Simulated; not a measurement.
# Ga2AsP: how the k-point mesh moves the results

Level of theory: DFT PBEsol, scalar-relativistic, plane waves, PAW.

```cif
data_structure
_symmetry_space_group_name_H-M 'P 1'
_symmetry_Int_Tables_number 1
_cell_length_a 6.9145
_cell_length_b 6.8657
_cell_length_c 6.7660
_cell_angle_alpha 33.602
_cell_angle_beta 33.451
_cell_angle_gamma 32.706
_cell_volume 85.95
loop_
_atom_site_label
_atom_site_type_symbol
_atom_site_fract_x
_atom_site_fract_y
_atom_site_fract_z
_atom_site_occupancy
Ga1 Ga 0.99846 0.95261 0.02427 1
Ga2 Ga 0.51049 0.54916 0.43803 1
P1 P 0.61810 0.63091 0.63334 1
As1 As 0.11737 0.12875 0.12552 1
```

```json
{
  "plane-wave cutoff": "420 eV",
  "occupation rule": "Gaussian smearing, 0.02 eV",
  "spin treatment": "unpolarised"
}
```

The atoms stay fixed while the k-point mesh is varied. ΔE is the energy extrapolated to zero smearing, less that of the reference run (8×8×8). The cell was strained and its atoms displaced at random, so that forces don't vanish. The meshes are Γ-centred. Pressure is positive in compression.

Times are rough; the reference took 2.1 min on 1 thread of Intel(R) Xeon(R) Processor @ 2.50GHz (Skylake/Cascade Lake), with other jobs on the host, peak memory 0.73 GiB.

One run gave ΔE = 652 meV/atom and P = 5.30 GPa. Which k-point mesh did it use, of 1×1×1, 2×2×2, 4×4×4, 6×6×6?

2×2×2. All runs:

| mesh | ΔE (meV/atom) | P (GPa) | largest change of a force component (eV/Å) | gap on mesh (eV) | irreducible points | wall time (s) |
| --- | --- | --- | --- | --- | --- | --- |
| 1×1×1 | 5007 | 29.43 | 1.414 | 0.114 | 1 | 3.2 |
| 2×2×2 | 652 | 5.30 | 0.436 | 0.397 | 8 | 5.2 |
| 4×4×4 | 43.3 | 1.73 | 0.033 | 0.416 | 36 | 18 |
| 6×6×6 | 4.57 | 1.50 | 0.006 | 0.420 | 112 | 49 |
| 8×8×8 | 0.00 | 1.48 | 0.000 | 0.421 | 260 | 130 |

8 further runs of this set didn't finish or converge.